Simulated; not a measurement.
**I, settings compared**

The command:

```bash
dft run input.yaml --threads 1 --pin off --max-ram 2560MiB --backend cpu --events-out ev --progress --plain --runs-dir out
```

Input:

```yaml
crystal:
  lattice:
    - [3.58056556, 2.36647992, 0.0]
    - [3.58056556, -2.36647992, 0.0]
    - [0.0, 0.0, -9.65346137]
  atoms:
    - { symbol: I, position: [0.15, 0.85, 0.883] }
    - { symbol: I, position: [0.35, 0.65, 0.383] }
    - { symbol: I, position: [0.85, 0.15, 0.117] }
    - { symbol: I, position: [0.65, 0.35, 0.617] }
  symmetry: { tolerance: 0.0003 }
kpoints:
  mp_grid: { grid: [5, 5, 2], shift: [0, 0, 0] }
magnetization:
  spin_polarized: false
scf:
  occupations: { method: fermi_dirac }
hamiltonian:
  pseudopotentials: { kind: paw }
  xc: r2scan
basis:
  ecutwfc: 500
output:
  forces: true
  stress: true
  eigenvalues: true
  write_density: true
  write_potential: true
  elf: true
  volumetric_format: npy
```

Origin of the cell: a database entry, scaled a little.

The smearing width isn't typed, so it takes its default of 0.1 eV.

Output of this run (shortened):

```
Pseudopotentials: kind: paw
Pseudopotential: I, paw, valence charge 17, recommended cutoff 500 eV (meta_gga), I.paw
Functional definition: r2SCAN
  exchange = r2scan_x(k0 = k0, k1 = k1, a1 = a1)
  correlation = r2scan_c
Crystal: 4 atoms, lattice volume = 163.594 Å³
Basis set: ecut = 500 eV, 4159 PW (Γ), exchange–correlation on 128×128×288 points (64 copies of the dense FFT grid, shifted against one another)
Bands: 41, of which v1, the nominal top of the filled ones, is band 34 counted from 1 (33 counted from 0)
Symmetry: 8 space group operations
Space group: Cmce (ITA 64), of the structure as read, at distance tolerance 1.6e-3 Å
k-points: 18 of 50
[… 3 lines left out …]
Initial density: superposition of atomic densities (neutral atoms: chi_scale 0, normalization atom), corrected by the library's trained network
Functional: x = r2scan, c = r2scan; τ floored in thin density (d = 2e-4 eV/Å³)
SCF iter   1: F=—  HF=-30111.970862 eV  Δρ=3.08e-3  dr2=1.55e-2  dr2_τ=7.92e-3  defer=11
SCF iter   2: F=—  HF=-30111.979025 eV  Δρ=1.72e-3  dr2=4.27e-3  dr2_τ=4.20e-5  defer=18
SCF iter   3: F=—  HF=-30111.978676 eV  Δρ=5.04e-4  dr2=3.95e-4  dr2_τ=2.80e-5  defer=18
SCF iter   4: F=—  HF=-30111.978614 eV  Δρ=1.98e-4  dr2=5.40e-5  dr2_τ=1.20e-6  defer=18
SCF iter   5: F=—  HF=-30111.978686 eV  Δρ=2.76e-5  dr2=1.19e-6  dr2_τ=7.14e-8  defer=18
SCF iter   6: F=—  HF=-30111.978687 eV  Δρ=1.18e-5  dr2=3.11e-7  dr2_τ=5.23e-9  defer=18
SCF iter   7: F=-30111.978687 eV  HF=-30111.978687 eV  Δρ=3.58e-6  dr2=1.48e-8  dr2_τ=2.89e-10
SCF 1 converged in 7 iterations: F = -30111.978687 eV  dr2 = 1.48e-8
SCF converged after 7 iterations
Free energy (F): -30111.978687 eV
Harris-Foulkes:  -30111.978687 eV  (|F-HF|=1.36e-8)
Internal energy: -30111.978427 eV  (E = F + TS)
E sigma→0 (E₀):  -30111.978557 eV
Entropy (-TS):   -0.000260 eV (-0.065 meV/atom)
Fermi energy:    5.891416 eV
--- Per-component energies (eV) ---
  E_band       = -1622.864575
  E_kinetic    = 754.229627
  E_local      = -8035.947588  (includes V_loc(G=0)·N_el)
  E_nonlocal   = -366.799179
  E_hartree    = 4124.785491
  E_xc         = -482.831136
  E_vxc        = -557.591345  (∫ρ·V_xc dr)
  E_paw        = -19348.672213  (= ΣΔE_a)
  E_vpaw       = -1698.966793  (= ΣTr[D̂ρ^β])
  E_aug_tail   = -0.000124  (compensation charges beyond the density's cutoff)
  E_vtau       = 32.627869  (kinetic-family band-sum trace: ∫τ·v_τ [+ j·A + Jᵃ·Aᵃ] dr)
  E_ewald      = -6757.035517
  E_core_change = 0.292212  (= ΣΔE_core)
  E_smearing   = -0.000260  (= −TS)
  Σ components = -30111.978687   (vs F -30111.978687, Δ=0.00e0)
--- Forces (eV/Å), atoms counted from 1 ---
  atom   1  I      0.000000     0.409248     0.625271
  atom   2  I      0.000000    -0.409248     0.625271
  atom   3  I      0.000000    -0.409248    -0.625271
  atom   4  I      0.000000     0.409248    -0.625271
  max |Σ_I F_I| component: 5.55e-17 eV/Å
--- Stress (GPa, compression-positive) ---
        1.024435       0.000000       0.000000
        0.000000       1.762570       0.000000
        0.000000       0.000000       3.558242
  P = ⅓ Tr σ = 2.1151 GPa (21.151 kbar)
```

The same input was run again with these changes:

1. `scf.lower_state_search` default → full
2. `scf.algorithm` default → direct_min
3. `hamiltonian.xc` r2scan → revpbe; `basis.ecutwfc` 500 → "14.7 Ry"
4. `accuracy` default → 2.5; `scf.max_iter` default → 60

| run | end | SCF iterations | P (GPa) | max force component (eV/Å) | moment (μB) | ΔE(σ→0) (meV/atom) |
| --- | --- | --- | --- | --- | --- | --- |
| base | converged | 7 | 2.12 | 0.625 | – | 0 |
| 1 | converged | 10 | 2.12 | 0.625 | – | 0.00 |
| 2 | converged | 6 | 2.12 | 0.625 | – | 0.00 |
| 3 | converged | 7 | 5.81 | 1.026 | – | – |
| 4 | input refused | 0 | – | – | – | – |

Energies are compared only where functional, datasets, charge and starting cell are the same.

Not properties of the system: run 3 (too coarse or loose: `basis.ecutwfc` = "14.7 Ry").

Caveats of the base run: no spin-orbit coupling, though heavy elements are present.

Run 3: forces of this functional can be a tenth off on datasets made under PBE; the cutoff lies below the datasets' advice.

Time of the base run: 22 s on 1 thread of Arm Neoverse V1, on a shared host, peak memory 0.72 GiB, from the program's own first density.
